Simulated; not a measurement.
Crystal: CrB.

```
Cr B
1.0
     1.48450   -3.92900    0.00000
     1.48450    3.92900    0.00000
     0.00000    0.00000    2.93200
Cr B
2 2
Direct
  0.14450 0.85550 0.25000
  0.85550 0.14450 0.75000
  0.43500 0.56500 0.25000
  0.56500 0.43500 0.75000
```

Base run:

| Property | Result |
| --- | --- |
| Program | unnamed code |
| Functional | PBEsol |
| Potentials or basis | built-in PAW |
| Cutoff | 420 eV (not typed: the program's choice for these potentials) |
| k mesh | 8 × 8 × 8 |
| Occupations | fermi-dirac, width 0.05 eV |
| Spin | collinear spin, ferromagnetic start |
| Starting moments | [3.0, 3.0, 0.0, 0.0] μB |
| Fixed moment | 6 μB |

Its results: pressure 32.3 GPa; site moments Cr +2.48; B -0.04 μB; largest force 0.600 eV/Å.

The run is repeated on the same cell with these changes: fixed moment from 6 μB to 7.5 μB; moments at the start from [3.0, 3.0, 0.0, 0.0] to [3.75, 3.75, 0.0, 0.0]. What comes out?

Pressure 53.7 GPa; site moments Cr +2.89; B +0.05 μB; largest force 1.238 eV/Å.

Caveats: the pressure on the cell as given is tens of GPa; the total moment is fixed, so each spin has its own Fermi level; the PAW data sets come from PBE, with cores solved anew for the run's functional, which leaves a small shift of forces and pressure; the thresholds are loose for stress; forces of over 1 eV/Å show positions far from the minimum, so gaps and moduli don't describe the material at rest (some runs).

Cost: of two timed runs behind this (PBEsol single point; inputs of 4 atoms), the shorter needed 12 s of wall time and the longer 19 s, on 2 threads of Intel Xeon at 2.5 GHz (Skylake/Cascade Lake). Launch command: `dft run input.yaml --threads 2 --pin off --max-ram 5632MiB --backend cpu --events-out ev --progress --plain --runs-dir out`. The hosts were shared, and the program was a development build.
